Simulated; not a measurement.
Geometry optimisation: input, command and trajectory.

```yaml
crystal:
  lattice:
    - [4.412232, 0.008437, 0.062665]
    - [0.008437, 4.902077, 0.337599]
    - [0.062665, 0.337599, 4.158448]
  atoms:
    - { symbol: Be, position: [0.560345086, 0.569135725, 0.2318026336] }
    - { symbol: Be, position: [0.0155929153, 0.1601551024, 0.9124235856] }
    - { symbol: Be, position: [0.5894706913, 0.3864922538, 0.8080608439] }
    - { symbol: Be, position: [0.5170396411, 0.9182403654, 0.633162994] }
    - { symbol: Be, position: [0.1342890055, 0.4358390949, 0.5001784605] }
    - { symbol: Be, position: [0.2278691176, 0.8556212758, 0.1510532107] }
    - { symbol: B, position: [0.5094146541, 0.1989752568, 0.3018094317] }
    - { symbol: B, position: [0.818794837, 0.8066167492, 0.9479235099] }
    - { symbol: B, position: [0.1342720947, 0.6035506735, 0.8948459769] }
  symmetry: { detect: false }
basis:
  ecutwfc: 420
kpoints:
  mp_grid: { grid: [3, 3, 3], shift: [0.0, 0.0, 0.0] }
hamiltonian:
  xc: pbe
scf:
  occupations: { method: gaussian, width: 0.1 }
  lower_state_search: "off"
output:
  forces: true
  stress: true
  eigenvalues: true
relax:
  adjacent_minimum: "off"
  f_tol: 0.04
  max_steps: 70
  cell: { stress_tol: 0.3 }
```

```bash
dft run input.yaml --threads 2 --pin off --max-ram 4096MiB --backend cpu --events-out ev --progress --plain --runs-dir out
```

The calculation used an electronic-structure code, DFT PBE, scalar-relativistic, plane waves, PAW.

Of 37 frames 10 are shown, positions in Å and forces in eV/Å; the SCF threshold varies from step to step. Steps run on the plane waves of an earlier cell, with a Pulay correction in the pressure. The basis is chosen afresh for the last frame, the zero of the energies, and can be on the way; energy and pressure step there, also at an unchanged geometry. The mark taken_back stands on steps that the optimiser undid.

```xyz
9
Lattice="4.4122 0.0084 0.0627 0.0084 4.9021 0.3376 0.0627 0.3376 4.1584" Properties=species:S:1:pos:R:3:forces:R:3 pbc="T T T" step=1 free_energy_over_end_meV_per_atom=667.77 pressure_GPa=-7.00
Be    2.4917    2.8729    1.1912    0.0820   -0.0740    0.3270
Be    0.1273    1.0933    3.8493   -0.4210    1.0930    0.0690
Be    2.6548    2.1724    3.5277   -0.4640   -0.1200   -0.5860
Be    2.3287    4.7194    2.9754   -0.3570   -1.3100    0.6880
Be    0.6275    2.3065    2.2355    0.6280    0.6210   -0.7530
Be    1.0221    4.2472    0.9313    0.3890    0.7060    1.3810
B     2.2682    1.0816    1.3542   -1.1860    0.2200   -0.9780
B     3.6789    4.2810    4.2655    1.7010    0.1860    0.1080
B     0.6536    3.2619    3.9333   -0.3720   -1.3230   -0.2560
9
Lattice="3.8163 -0.4751 0.0025 -0.5331 5.1008 0.2052 -0.0356 0.2505 3.8935" Properties=species:S:1:pos:R:3:forces:R:3 pbc="T T T" step=5 free_energy_over_end_meV_per_atom=252.82 pressure_GPa=-0.97
Be    1.9443    2.7472    0.9824    0.3150    0.4390    0.1240
Be   -0.0860    1.1393    3.8995   -0.1520   -0.1090    0.3930
Be    2.0375    1.8845    3.0817    0.0050    0.0100   -0.3120
Be    1.3332    4.4648    2.7312    0.0250    0.2260   -0.0820
Be    0.1804    2.2809    1.8726   -0.3100   -0.4370   -0.2350
Be    0.4953    4.3656    0.9103   -0.1990   -0.2470   -0.1340
B     1.5959    0.9635    1.2820    0.3170   -0.3290    0.6600
B     2.9273    3.9501    3.5864    0.7410   -0.2840   -0.7370
B     0.1344    3.0563    3.6274   -0.7430    0.7300    0.3230
9
Lattice="3.5063 -0.6279 0.0290 -0.6980 5.0435 -0.0209 -0.0289 0.0399 4.0771" Properties=species:S:1:pos:R:3:forces:R:3 pbc="T T T" step=9 free_energy_over_end_meV_per_atom=106.30 pressure_GPa=0.20
Be    1.7604    2.7014    0.9869    0.1220    0.2610   -0.0290
Be   -0.3117    0.8353    4.2501   -0.1190   -0.1440   -0.0800
Be    1.6532    1.6994    3.1140   -0.0710   -0.0220   -0.0610
Be    1.0813    4.2941    2.5797   -0.0480   -0.0010    0.0680
Be   -0.0746    2.0301    1.8761    0.2110   -0.2070    0.0240
Be    0.3477    4.2918    0.6268   -0.0160    0.0190   -0.0730
B     1.6214    0.8202    1.3999   -0.0080    0.1130    0.2030
B     2.5845    3.4526    3.3619   -0.1610    0.0200    0.0540
B     0.0345    2.7754    3.7428    0.0910   -0.0390   -0.1050
9
Lattice="3.6322 -0.6292 0.1482 -0.6900 5.0043 -0.0234 0.0875 0.0464 3.9115" Properties=species:S:1:pos:R:3:forces:R:3 pbc="T T T" step=13 free_energy_over_end_meV_per_atom=86.57 pressure_GPa=-0.63
Be    2.0231    2.7452    1.1451    0.0570    0.1990    0.0610
Be   -0.3919    0.7973    3.9242   -0.2640    0.0030   -0.0490
Be    1.7651    1.6522    3.1660   -0.0040   -0.0330   -0.0190
Be    1.2285    4.2835    2.5412    0.1700   -0.0200    0.0580
Be    0.1283    1.8728    1.7338    0.0510    0.0320    0.0470
Be    0.2976    4.3739    0.6535    0.0830   -0.1820   -0.1020
B     1.8490    0.8404    1.4114   -0.0150    0.0440   -0.0560
B     2.8233    3.4260    3.2320   -0.1640   -0.0780   -0.0100
B     0.0816    2.7461    3.6458    0.0850    0.0350    0.0700
9
Lattice="3.6536 -0.6274 0.2041 -0.6835 5.0035 -0.0365 0.1415 0.0395 3.8496" Properties=species:S:1:pos:R:3:forces:R:3 pbc="T T T" step=17 free_energy_over_end_meV_per_atom=81.44 pressure_GPa=0.19
Be    2.1754    2.7639    1.2296   -0.1090    0.1110   -0.0050
Be   -0.3880    0.7459    3.8728   -0.0090   -0.0640    0.0200
Be    1.7439    1.5946    3.2225   -0.0240    0.0320   -0.0020
Be    1.3493    4.3227    2.4743    0.0300    0.0030   -0.1340
Be    0.1839    1.9382    1.6842    0.0380    0.0000    0.0540
Be    0.3590    4.3582    0.5959    0.0190   -0.0930    0.0000
B     1.8420    0.8763    1.3957    0.0380    0.0040   -0.0410
B     2.8873    3.3972    3.1591    0.0460    0.0720    0.0970
B     0.0494    2.7056    3.6172   -0.0280   -0.0660    0.0120
9
Lattice="3.6545 -0.6285 0.3586 -0.6730 5.0459 -0.0389 0.2884 0.0469 3.7528" Properties=species:S:1:pos:R:3:forces:R:3 pbc="T T T" step=21 free_energy_over_end_meV_per_atom=68.18 pressure_GPa=2.85 taken_back
Be    2.1819    2.9630    1.3492    0.2510   -0.3980   -0.1710
Be   -0.1246    0.5586    3.8373   -0.4060   -0.0070   -0.2520
Be    1.6704    1.6136    3.2038    0.2880   -0.0750    0.0500
Be    1.6824    4.5555    2.3611   -0.3070    0.1780    0.3800
Be    0.1959    2.1505    1.7712   -0.1270    0.0590   -0.1750
Be    0.4864    4.2198    0.6290   -0.0050   -0.0200    0.2330
B     2.0002    1.0562    1.2809   -0.8960   -0.4030    1.1830
B     3.1763    3.3663    3.1359    0.0250    0.1760   -0.1340
B    -0.2214    2.4648    3.6917    1.1780    0.4910   -1.1130
9
Lattice="3.6227 -0.3895 0.4536 -0.4033 5.2091 0.1597 0.3963 0.2339 3.6948" Properties=species:S:1:pos:R:3:forces:R:3 pbc="T T T" step=25 free_energy_over_end_meV_per_atom=28.54 pressure_GPa=2.58
Be    2.3661    3.3121    1.4719    0.0430    0.0550   -0.0950
Be   -0.2335    0.7153    3.5723    0.1310    0.2710    0.4860
Be    1.9288    1.8397    3.3837   -0.3050   -0.1280   -0.1140
Be    1.8593    4.9391    2.5959    0.1350    0.0670    0.0690
Be    0.4478    2.2125    1.7989   -0.0020    0.2950    0.2970
Be    0.6176    4.5699    0.9521   -0.0170    0.0840   -0.1460
B     2.2332    1.4125    1.5080   -0.4270   -0.5370    0.2730
B     3.5047    3.8788    3.2807    0.0520   -0.3200   -0.0340
B     0.1236    2.7178    3.6981    0.3890    0.2120   -0.7360
9
Lattice="3.8546 -0.3146 0.3921 -0.3240 5.0810 0.1454 0.3479 0.2170 3.6531" Properties=species:S:1:pos:R:3:forces:R:3 pbc="T T T" step=29 free_energy_over_end_meV_per_atom=13.65 pressure_GPa=0.87 taken_back
Be    2.6892    3.3033    1.3548    0.1680    0.0870   -0.0460
Be   -0.3372    0.6612    3.5757   -0.0830   -0.1790    0.2410
Be    1.7437    1.4946    3.2778   -0.0250    0.4210   -0.0620
Be    2.0813    4.8070    2.5468    0.0430   -0.3440   -0.0240
Be    0.6196    2.5247    1.7980    0.3310   -0.1810   -0.0450
Be    0.8023    4.5615    0.9970   -0.1140    0.0310   -0.4820
B     2.3374    1.4317    1.4276   -0.8240   -0.3370    0.2720
B     3.8651    3.8301    3.1664   -0.2830   -0.0800    0.3900
B    -0.0097    2.5228    3.6071    0.7870    0.5820   -0.2450
9
Lattice="3.8317 -0.3451 0.3934 -0.3582 5.0943 0.1718 0.3462 0.2387 3.6681" Properties=species:S:1:pos:R:3:forces:R:3 pbc="T T T" step=33 free_energy_over_end_meV_per_atom=0.43 pressure_GPa=0.05 taken_back
Be    2.6869    3.2651    1.4233   -0.0030    0.0220   -0.0410
Be   -0.3560    0.6810    3.6138   -0.0320    0.0020   -0.0460
Be    1.7449    1.5487    3.2715   -0.0140    0.0320   -0.0050
Be    2.0077    4.7762    2.5751    0.0070   -0.0390   -0.0010
Be    0.6639    2.5785    1.8331   -0.0360   -0.0230    0.0210
Be    0.7499    4.5860    0.9660    0.0080   -0.0440    0.0030
B     2.2445    1.3782    1.4116   -0.0020    0.0130    0.0160
B     3.7651    3.8233    3.2195    0.0610    0.0150    0.0590
B     0.0265    2.5756    3.6524    0.0100    0.0220   -0.0040
9
Lattice="3.8190 -0.3376 0.3858 -0.3503 5.1075 0.1666 0.3395 0.2356 3.6652" Properties=species:S:1:pos:R:3:forces:R:3 pbc="T T T" step=37 free_energy_over_end_meV_per_atom=0.00 pressure_GPa=-0.06
Be    2.6666    3.2881    1.3975    0.0000   -0.0010   -0.0030
Be   -0.3620    0.6827    3.6092   -0.0010    0.0030    0.0060
Be    1.7436    1.5586    3.2739   -0.0060    0.0010   -0.0040
Be    2.0048    4.7948    2.5609    0.0050    0.0090    0.0090
Be    0.6449    2.5667    1.8299    0.0010   -0.0010    0.0020
Be    0.7498    4.5745    0.9465    0.0090    0.0010   -0.0050
B     2.2473    1.3958    1.4161    0.0170   -0.0020   -0.0080
B     3.7676    3.8433    3.2110   -0.0110   -0.0180    0.0000
B     0.0293    2.5830    3.6533   -0.0140    0.0090    0.0030
```

The run took 2.8 min on 2 threads of Intel(R) Xeon(R) Processor @ 2.50GHz (Skylake/Cascade Lake), on a shared host, peak memory 0.34 GiB.

The k mesh is coarse.